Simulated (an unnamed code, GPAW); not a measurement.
Given: the input of a run of the unnamed code on MgSe.

input.yaml

```yaml
crystal:
  lattice:
    - [0.0, 2.7255, 2.7255]
    - [2.7255, 0.0, 2.7255]
    - [2.7255, 2.7255, 0.0]
  atoms:
    - { symbol: Se, position: [0.5, 0.5, 0.5] }
    - { symbol: Mg, position: [0.0, 0.0, 0.0] }
kpoints:
  mp_grid: { grid: [8, 8, 8] }
scf:
  occupations: { method: gaussian, width: 0.1 }
hamiltonian:
  xc: pbe
  pseudopotentials: { kind: all_electron, lapw: { basis_error: 0.001 } }
output:
  forces: true
  stress: true
  eigenvalues: true
```

Potentials or basis: all-electron LAPW, scalar-relativistic.

Run with:

```console
$ dft run input.yaml --threads 1 --pin off --max-ram 3072MiB --backend cpu --events-out ev --progress --plain --runs-dir out
```

Q: What does the same run look like in GPAW 26.7.0 (ASE script)? Potentials or basis there: GPAW PAW data sets (gpaw-data 1.2.1), cutoff 800 eV.

A: As run (cutoffs and basis follow the program's own potentials, and thresholds, step limits or extra output files can differ):

run.py

```python
from ase.dft.bandgap import bandgap
from ase.io import read, write
from ase.units import Bohr, GPa
from gpaw import GPAW, PW
from gpaw.elf import elf_from_dft_calculation

atoms = read('POSCAR')

calc = GPAW(mode=PW(800),
            xc='PBE',
            kpts={'size': (8, 8, 8), 'gamma': True},
            occupations={'name': 'methfessel-paxton', 'order': 0, 'width': 0.1},
            nbands=16,
            convergence={'density': 1e-05, 'energy': 1e-05},
            maxiter=150,
            txt='gpaw.txt')
atoms.calc = calc
energy = atoms.get_potential_energy()
forces = atoms.get_forces()
stress = atoms.get_stress()
calc.write('gs.gpw')
write('result.traj', atoms)
print(f'Energy: {energy:.6f} eV')
print('Forces (eV/A):')
print(forces.round(4))
print('Stress (GPa):', (stress / GPa).round(3))
print('Fermi level:', round(calc.get_fermi_level(), 4), 'eV')
print(f'Gap: {bandgap(calc)[0]:.4f} eV, direct: {bandgap(calc, direct=True)[0]:.4f} eV')

# fields on the real-space grid
write('density.cube', atoms, data=calc.get_pseudo_density() * Bohr**3)
write('potential.cube', atoms, data=calc.get_electrostatic_potential())
write('elf.cube', atoms, data=elf_from_dft_calculation(calc).data)
```

Contents of POSCAR:

```
MgSe
1.0
    0.0000000000      2.7255000000      2.7255000000
    2.7255000000      0.0000000000      2.7255000000
    2.7255000000      2.7255000000      0.0000000000
Se Mg
1 1
Direct
    0.5000000000      0.5000000000      0.5000000000
    0.0000000000      0.0000000000      0.0000000000
```

Potentials or basis: GPAW PAW data sets (gpaw-data 1.2.1), pw.

Run with:

```sh
$ OMP_NUM_THREADS=1 python run.py
```

Both were run:

|  | unnamed code | GPAW |
| --- | --- | --- |
| Pressure | 2.0 GPa | 2.0 GPa |

Where the unnamed code's input types no cutoff or centring, it takes its own default and a Γ-centred mesh.

Pressure is positive in compression.

Wall times with 2 atoms in the input: PBE single point in the unnamed code, 3.7 s on one thread of Arm Neoverse V2. The times give a sense of scale. The hosts were shared, so the times are rough. The unnamed code was a development build.
